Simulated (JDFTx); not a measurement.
## ScPt under changes of volume

One of the cells (17.483 Å³/atom); the others are scaled copies at fixed shape and fractional positions:

```
Pt Sc
1.0
     3.27000    0.00000    0.00000
     0.00000    3.27000    0.00000
     0.00000    0.00000    3.27000
Pt Sc
1 1
Direct
  0.00000 0.00000 0.00000
  0.50000 0.50000 0.50000
```

```yaml
Program: JDFTx 1.7.0 (patched build)
Functional: PBE
Potentials_or_basis: PseudoDojo-SR-PBE-0.5-standard
Cutoff: 1143 eV
Density_cutoff: 9143 eV
k_mesh: 8 × 8 × 8
Occupations: fermi-dirac, width 0.05 eV
Spin: no spin polarisation
```

```csv
volume (Å³/atom),energy over the lowest point (meV/atom),pressure (GPa)
16.434,67.57,15.0
16.784,39.19,11.1
17.133,?,?
17.483,6.10,4.3
17.833,0.00,1.3
18.182,0.03,-1.3
18.532,5.58,-3.7
```

Question: What does the run at 17.133 Å³/atom give?

Answer: Energy over the lowest point 18.94 meV/atom; pressure 7.5 GPa.

Worked out: A Birch-Murnaghan fit of order 3 (a polynomial in V^(-2/3)) to the other rows has its minimum at 18.01 Å³/atom with B0 = V·E''(V) = 138 GPa and B' = 3.8. It gives 18.97 meV/atom at 17.133 Å³/atom, against the run's 18.94, and -dE/dV = 7.5 GPa, against 7.5.

Energies are extrapolated to zero smearing.

Time and hardware: 7 timed runs behind this (PBE equation of state; inputs of 2 atoms) took 83 s to 2.1 min of wall time each (median 93 s), on one thread of Intel Xeon Platinum 8488C (Sapphire Rapids). Launch command: `jdftx -c 1 -i ScPt.in -o ScPt.out`. The hosts were shared with other jobs.
